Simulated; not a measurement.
# O vacancy in TiO2 (Anatase), part 2 of 2

A defect calculation: O vacancy in TiO2 (Anatase), supercell of 18 sites.

DFT PBE, scalar-relativistic, plane waves, PAW.

## Step 5: The log goes on: O vacancy (site e), charge +0, atoms relaxed at the host's cell

Output, continued:

```text
SCF iter  10: F=—  HF=-21262.637575 eV  |F-HF|=—  |Δ(HF+E_count)|=   1.02e-6  Δρ=7.65e-5  dr2=1.92e-5  ethr=2.88e-8  ⟨swp⟩=2.0  Hψ=1069  notcnv=0  defer=149
SCF iter  11: F=—  HF=-21262.637575 eV  |F-HF|=—  |Δ(HF+E_count)|=   7.74e-8  Δρ=5.23e-5  dr2=7.54e-6  ethr=1.39e-8  ⟨swp⟩=2.0  Hψ=1102  notcnv=0  defer=149
SCF iter  12: F=—  HF=-21262.637574 eV  |F-HF|=—  |Δ(HF+E_count)|=   5.17e-7  Δρ=2.50e-5  dr2=1.58e-6  ethr=5.46e-9  ⟨swp⟩=2.4  Hψ=1611  notcnv=0  defer=149
SCF iter  13: F=-21262.637574 eV  HF=-21262.637574 eV  |F-HF|=1.58e-7  |Δ(HF+E_count)|=   5.60e-8  Δρ=8.41e-6  dr2=2.17e-7  ethr=5.54e-10  ⟨swp⟩=15.6  Hψ=8551  notcnv=0
SCF 5 converged in 13 iterations: F = -21262.637574 eV  dr2 = 2.17e-7
relax step   5: F+E_penalty+E_count = -21262.63757414 eV  Δ(F+E_penalty+E_count) = -5.537e-3 eV  max|allowed force component| = 4.581e-2 eV/Å  Δτ_max = 0.0348 Å  (13 SCF iters, dr2 threshold 7.64e-7 eV, accepted)
SCF iter   1: F=—  HF=-21262.637958 eV  |F-HF|=—  |Δ(HF+E_count)|=         —  Δρ=5.05e-4  dr2=6.56e-4  ethr=3.06e-6  ⟨swp⟩=2.4  Hψ=2182  notcnv=0  defer=149
preconditioner: auto → LDOS  [insulator: Δε(μ)=0.014 eV  Ē_g=9.509 eV  σ=0.010 eV  W_gap=0.60  n_scr=54 (ndim 8)  ℏωp=24.3 eV  f_vac=0.107  D(μ)=20.54/eV (n_scr^D=286)  ε∞_Penn≈7.5  β→1.0]
SCF iter   2: F=—  HF=-21262.637940 eV  |F-HF|=—  |Δ(HF+E_count)|=   1.79e-5  Δρ=4.23e-4  dr2=6.24e-4  ethr=4.75e-7  ⟨swp⟩=2.0  Hψ=1950  notcnv=0  defer=149
SCF iter   3: F=—  HF=-21262.637871 eV  |F-HF|=—  |Δ(HF+E_count)|=   6.87e-5  Δρ=1.96e-4  dr2=1.95e-4  ethr=4.53e-7  ⟨swp⟩=2.0  Hψ=1524  notcnv=0  defer=149
SCF iter   4: F=—  HF=-21262.637872 eV  |F-HF|=—  |Δ(HF+E_count)|=   1.11e-6  Δρ=1.93e-4  dr2=1.57e-4  ethr=1.41e-7  ⟨swp⟩=2.0  Hψ=1530  notcnv=0  defer=149
SCF iter   5: F=—  HF=-21262.637859 eV  |F-HF|=—  |Δ(HF+E_count)|=   1.32e-5  Δρ=1.21e-4  dr2=5.84e-5  ethr=1.14e-7  ⟨swp⟩=2.0  Hψ=1484  notcnv=0  defer=149
SCF iter   6: F=—  HF=-21262.638010 eV  |F-HF|=—  |Δ(HF+E_count)|=   1.51e-4  Δρ=5.88e-5  dr2=9.50e-6  ethr=4.23e-8  ⟨swp⟩=2.0  Hψ=1485  notcnv=0  defer=149
SCF iter   7: F=—  HF=-21262.638010 eV  |F-HF|=—  |Δ(HF+E_count)|=   6.04e-7  Δρ=4.31e-5  dr2=5.79e-6  ethr=6.89e-9  ⟨swp⟩=2.0  Hψ=1141  notcnv=0  defer=149
SCF iter   8: F=—  HF=-21262.638010 eV  |F-HF|=—  |Δ(HF+E_count)|=   7.85e-8  Δρ=3.19e-5  dr2=3.26e-6  ethr=4.19e-9  ⟨swp⟩=2.0  Hψ=1089  notcnv=0  defer=149
SCF iter   9: F=—  HF=-21262.638010 eV  |F-HF|=—  |Δ(HF+E_count)|=   2.85e-8  Δρ=2.36e-5  dr2=1.85e-6  ethr=2.36e-9  ⟨swp⟩=2.0  Hψ=1074  notcnv=0  defer=149
SCF iter  10: F=—  HF=-21262.638010 eV  |F-HF|=—  |Δ(HF+E_count)|=   5.00e-8  Δρ=1.61e-5  dr2=8.18e-7  ethr=1.34e-9  ⟨swp⟩=2.0  Hψ=1087  notcnv=0  defer=149
SCF iter  11: F=—  HF=-21262.638010 eV  |F-HF|=—  |Δ(HF+E_count)|=   1.42e-8  Δρ=1.04e-5  dr2=2.76e-7  ethr=5.93e-10  ⟨swp⟩=2.9  Hψ=1798  notcnv=0  defer=149
SCF iter  12: F=-21262.638010 eV  HF=-21262.638010 eV  |F-HF|=5.63e-8  |Δ(HF+E_count)|=   1.93e-8  Δρ=5.47e-6  dr2=7.30e-8  ethr=7.25e-11  ⟨swp⟩=10.5  Hψ=8009  notcnv=0
SCF 6 converged in 12 iterations: F = -21262.638010 eV  dr2 = 7.30e-8
relax step   6: F+E_penalty+E_count = -21262.63801005 eV  Δ(F+E_penalty+E_count) = -4.359e-4 eV  max|allowed force component| = 1.389e-2 eV/Å  Δτ_max = 0.0030 Å  (12 SCF iters, accepted)
SCF converged after 12 iterations
Free energy (F): -21262.638010 eV
Harris-Foulkes:  -21262.638010 eV  (|F-HF|=5.63e-8)
Internal energy: -21262.636958 eV  (E = F + TS)
E sigma→0 (E₀):  -21262.637484 eV
Entropy (-TS):   -0.001052 eV (-0.062 meV/atom)
Fermi energy:    9.224485 eV
--- Per-component energies (eV) ---
  E_band       = -1436.488240
  E_kinetic    = 3558.995477
  E_local      = -10927.604728  (includes V_loc(G=0)·N_el)
  E_nonlocal   = 548.825974
  E_hartree    = 4275.915839
  E_xc         = -1400.330845
  E_vxc        = -1772.301393  (∫ρ·V_xc dr)
  E_paw        = -8010.920121  (= ΣΔE_a)
  E_vpaw       = -1396.264281  (= ΣTr[D̂ρ^β])
  E_aug_tail   = 0.027981  (compensation charges beyond the density's cutoff)
  E_ewald      = -9307.546535
  E_smearing   = -0.001052  (= −TS)
  E_closure    = -0.000000  (closes the sum)
  Σ components = -21262.638010   (vs F -21262.638010, Δ=0.00e0)
--- Forces (eV/Å), atoms counted from 1 ---
  atom   1  Ti     0.00129572     0.01253305    -0.00051621
  atom   2  Ti     0.00004303     0.00231409     0.01163545
  atom   3  Ti     0.00015080    -0.00869559     0.01032473
  atom   4  Ti    -0.00169580     0.00468979     0.00103253
  atom   5  Ti    -0.00095456     0.00101332    -0.00494515
  atom   6  Ti     0.00126485     0.00330431     0.00426270
  atom   7  O     -0.00181725     0.00087901     0.00545311
  atom   8  O      0.00320619    -0.00337952     0.00458996
  atom   9  O     -0.01093962     0.00105886    -0.00396695
  atom  10  O      0.00071525     0.00050706    -0.01106444
  atom  11  O      0.01260102    -0.00290487    -0.00470243
  atom  12  O     -0.00366152    -0.01388933    -0.00571803
  atom  13  O     -0.00267867    -0.00254173    -0.01134132
  atom  14  O      0.00230689     0.00448689     0.00308090
  atom  15  O     -0.00119122    -0.00105424     0.00563109
  atom  16  O     -0.00262194     0.00484664    -0.00200286
  atom  17  O      0.00397593    -0.00320853    -0.00166946
  max |Σ_I F_I| component: 8.36e-5 eV/Å
--- Band table (eV; the first three rows and the last of 14) ---
  k-point 0: bands = ["-49.5775", "-49.5681", "-49.5252", "-49.1925", "-49.1665", "-49.1559", "-26.0141", "-26.0028", "-25.9078", "-25.8392", "-25.8329", "-25.8298", "-25.7843", "-25.7301", "-25.6735", "-25.6419", "-25.6159", "-25.4995", "-25.4862", "-25.4533", "-25.4278", "-25.4266", "-25.3294", "-25.3081", "-10.8294", "-10.1487", "-10.1030", "-9.8345", "-9.7889", "-9.6465", "-9.5077", "-9.4667", "-9.4423", "-9.2876", "-9.2473", "2.0486", "2.2348", "2.3462", "2.5416", "2.6812", "2.7399", "2.9755", "3.0636", "3.0766", "3.2981", "3.4942", "3.5604", "3.5629", "3.6881", "3.8100", "3.8698", "3.9390", "4.0338", "4.0585", "4.4951", "4.7224", "4.7395", "4.8801", "5.1606", "5.1660", "5.6449", "5.6827", "5.8010", "5.9669", "6.0523", "6.1773", "6.4347", "6.4575", "9.0347", "9.1567", "9.6873", "9.7689", "9.8877", "9.8893", "10.1151", "10.2415", "10.3604", "10.3985", "10.4604", "10.5186", "10.6744", "10.7108", "11.0562", "11.1477", "11.2043", "11.3463"]
  k-point 1: bands = ["-49.5775", "-49.5681", "-49.5252", "-49.1925", "-49.1665", "-49.1559", "-26.0140", "-26.0023", "-25.9111", "-25.8360", "-25.8324", "-25.8305", "-25.7845", "-25.7296", "-25.6728", "-25.6407", "-25.6174", "-25.5010", "-25.4857", "-25.4542", "-25.4278", "-25.4253", "-25.3304", "-25.3074", "-10.7404", "-10.4294", "-9.9199", "-9.8080", "-9.7821", "-9.6363", "-9.5523", "-9.5016", "-9.3808", "-9.3293", "-9.2213", "2.1804", "2.3366", "2.4859", "2.4939", "2.6243", "2.6869", "2.8205", "2.8733", "3.0340", "3.0825", "3.1906", "3.3738", "3.5836", "3.6750", "3.9844", "4.0665", "4.2851", "4.3184", "4.4586", "4.5844", "4.6804", "4.8489", "4.8846", "4.9610", "5.1406", "5.4490", "5.4991", "5.6824", "5.8193", "6.0312", "6.2501", "6.3494", "6.5415", "9.1688", "9.3697", "9.7239", "9.7723", "9.9634", "10.0125", "10.0468", "10.1895", "10.2242", "10.2869", "10.4428", "10.4795", "10.5789", "10.7246", "10.8414", "10.9143", "11.1380", "11.4167"]
  k-point 2: bands = ["-49.5724", "-49.5674", "-49.5302", "-49.1867", "-49.1670", "-49.1621", "-25.9864", "-25.9578", "-25.9113", "-25.8488", "-25.8321", "-25.8300", "-25.7833", "-25.7229", "-25.7093", "-25.6230", "-25.6209", "-25.5040", "-25.5023", "-25.4686", "-25.4349", "-25.4174", "-25.3418", "-25.3144", "-10.5768", "-10.1304", "-10.0160", "-9.9032", "-9.7664", "-9.7034", "-9.6352", "-9.5065", "-9.4466", "-9.3320", "-9.3254", "2.0985", "2.2104", "2.2260", "2.5130", "2.9815", "3.0106", "3.0919", "3.0934", "3.1313", "3.2317", "3.2980", "3.3687", "3.4717", "3.5583", "3.7009", "3.7208", "3.8005", "4.1470", "4.1794", "4.7013", "4.7946", "4.9555", "4.9652", "5.0546", "5.2741", "5.4980", "5.5319", "5.6005", "5.9617", "6.2059", "6.2410", "6.3210", "6.4401", "9.1371", "9.1874", "9.5425", "9.8912", "9.9465", "9.9794", "10.1539", "10.1927", "10.2833", "10.3856", "10.4774", "10.5041", "10.5602", "10.6346", "11.0207", "11.1497", "11.2384", "11.3761"]
  k-point 13: bands = ["-49.5714", "-49.5684", "-49.5302", "-49.1867", "-49.1674", "-49.1617", "-25.9977", "-25.9488", "-25.9066", "-25.8443", "-25.8377", "-25.8281", "-25.7787", "-25.7480", "-25.6948", "-25.6260", "-25.6150", "-25.5112", "-25.5019", "-25.4573", "-25.4403", "-25.4167", "-25.3482", "-25.3090", "-10.3341", "-10.2762", "-10.0934", "-9.8993", "-9.7577", "-9.6839", "-9.6561", "-9.5444", "-9.4264", "-9.4022", "-9.2810", "2.0501", "2.1476", "2.2453", "2.5311", "2.7123", "3.0561", "3.1058", "3.1527", "3.2074", "3.3963", "3.4572", "3.5461", "3.6560", "3.7005", "3.7819", "3.8901", "3.9252", "4.0579", "4.2545", "4.5568", "4.6785", "4.7374", "4.8895", "5.1284", "5.2534", "5.3717", "5.4765", "5.6783", "5.8462", "5.8888", "5.9154", "6.0171", "6.3692", "9.1862", "9.6733", "9.7731", "9.8728", "9.9664", "10.1545", "10.2304", "10.2593", "10.3451", "10.4148", "10.4926", "10.5046", "10.5946", "10.6539", "10.7009", "10.9193", "11.0665", "11.2594"]
--- Relaxed structure (6 steps of the walk, 6 accepted, 0 SCFs on fresh bases) ---
  F+E_penalty+E_count = -21262.63801005 eV   max|allowed force component| = 1.389e-2 eV/Å
  atoms:
    - { symbol: Ti, position: [0.6775638713204102, -0.02013195758898698, 0.666326534208086] }
    - { symbol: Ti, position: [0.34238843483271136, 0.0032760173336291013, 0.3347836409905184] }
    - { symbol: Ti, position: [0.9890364089251449, 0.0034184877409075124, 0.9976851838687363] }
    - { symbol: Ti, position: [0.2491217603223197, 0.5057338600645971, 0.4889196749978056] }
    - { symbol: Ti, position: [0.9240116758177749, 0.48728670972805216, 0.16626591121036605] }
    - { symbol: Ti, position: [0.5802391897421486, 0.50575005259549, 0.8436873319220274] }
    - { symbol: O, position: [0.1485853765129777, 0.4127527777428015, 0.32208147626424305] }
    - { symbol: O, position: [0.7734831173056593, 0.41268923969525645, 1.010643462442923] }
    - { symbol: O, position: [0.05491068652408365, 0.9138602765576543, 0.5039141219371768] }
    - { symbol: O, position: [0.7129150308184731, 0.9094511396373215, 0.1663192673341911] }
    - { symbol: O, position: [0.3662302799225062, 0.9136834226090383, 0.8285231908308194] }
    - { symbol: O, position: [0.46744662813339727, 0.09968051258354145, 0.5033374054116593] }
    - { symbol: O, position: [0.12979877583370886, 0.07622191713378634, 0.16612535002729728] }
    - { symbol: O, position: [0.7682480295806583, 0.09925756489840205, 0.8291366176412941] }
    - { symbol: O, position: [0.880919507876448, 0.5733128751556057, 0.6663350022867295] }
    - { symbol: O, position: [0.5601311946376561, 0.5815809916903757, 0.3478341664416953] }
    - { symbol: O, position: [0.19342863629392054, 0.581388447122526, 0.9848004455844301] }
```

Run time: 83 s. Hardware: 2 threads of Intel Xeon Platinum 8488C (Sapphire Rapids), shared host; peak memory 0.68 GiB.

Step by step:

```
step  energy from step 1 (eV/cell)  largest force component (eV/Å)
   1                        0.0000                          1.4850
   2                       -0.2718                          0.7799
   3                       -0.3982                          0.2263
   4                       -0.4131                          0.0953
   5                       -0.4186                          0.0458
   6                       -0.4190                          0.0139
```

Step 1 is the start.

The largest move, 0.18 Å, is shared by several atoms, O16 among them.

For the maps the cell is shifted so that the defect's site lies at its middle.

Density in a lattice plane of the grid's cell (edges 5.37 and 5.54 Å, at 0.504 of the third edge), which holds Ti and O.

Ten even steps from '0' (0.02 e/Å³) to '9' (9.82 e/Å³):
```
000000000000000013543100
000000000000000000111000
000000000000000000000000
000000000000000000001100
000000000000000000012221
100000000000000000024553
310000000000000000013676
420000000000000000002466
210000000000000000000123
100000000000000000000000
000000000000000000000000
000000000000000000000000
000000000000000000000000
000000000000000000000000
000000000000000000000000
000000000000001111000000
000000000000002454200000
000000000000003688631000
000000000000002589963000
000000000000000258974100
```
Columns run along the first of these edges and rows up along the second, over one cell in 24 and 20 even steps from the bottom left corner. Atoms in the plane (fractional): Ti at (0.71, 0.05), O at (0.92, 0.64).

ELF in the same plane.

Ten even steps from '0' (0.01) to '9' (0.83):
```
111100000011100257776410
011110000011110012454200
001110000001110011222211
310000000000000124677775
852000000000000136899999
985200001111000136898778
998410012333210014898646
999621013566531002689866
999731113689874211268999
998631013689997421125899
777521012578998642101357
343210001356787643100012
000000001223444432210000
000000001111122211111100
000000001110013321011110
000000001110025775200110
000000000010136777631010
000000000000136633563100
000000000000025730266300
110000000011002674357410
```
Columns run along the first of these edges and rows up along the second, over one cell in 24 and 20 even steps from the bottom left corner. Atoms in the plane (fractional): Ti at (0.71, 0.05), O at (0.92, 0.64).

Both are smooth fields of the valence electrons: close to the nuclei they are not physical.

The highest ELF values outside the cores: 0.84 in the shell around O, 0.7 Å from O; 0.84 beside O, off the lines to its neighbours, 0.6 Å from O; 0.84 on the O–Ti line, 0.6 Å from O.

## Step 6: Putting the energies together

| charge | E(defect cell) - E(host) (eV) | formation energy (eV) | moment over the host's (μB) | largest move (Å) | neighbours |
| --- | --- | --- | --- | --- | --- |
| 0 | 569.860 | 4.89 | 0.00 | 0.18 | 2 Ti at 2.03 Å, 1 Ti at 2.10 Å, 2 O at 2.36 Å, 1 O at 2.69 Å, 1 O at 2.70 Å, 1 O at 2.79 Å |

Atoms are taken from and returned to the elements' standard states: O -564.968 eV an atom at this level.

## Step 7: Results

What follows sums up all 2 parts.

```
                                                  quantity                                                                                       value
                                 formation energy, neutral                                                                                     4.89 eV
nearest atoms after relaxation, one image of each, neutral  2 Ti at 2.03 Å, 1 Ti at 2.10 Å, 2 O at 2.36 Å, 1 O at 2.69 Å, 1 O at 2.70 Å, 1 O at 2.79 Å
```

Forming the neutral defect takes 4.89 eV with the elements as reservoirs. With elemental O as the reservoir this is the highest cost; O-poor conditions lower it. Spin polarisation was off in the neutral run, so a moment could not show there. A cell of 18 sites leaves finite-size errors of tenths of an eV, or more where the defect fills or empties host bands. Other minima may exist. Where the defect's electrons or holes spill into a band, band filling in so small a cell adds more. The final runs have no spin polarisation, so no magnetic state was tried and one may lie lower.
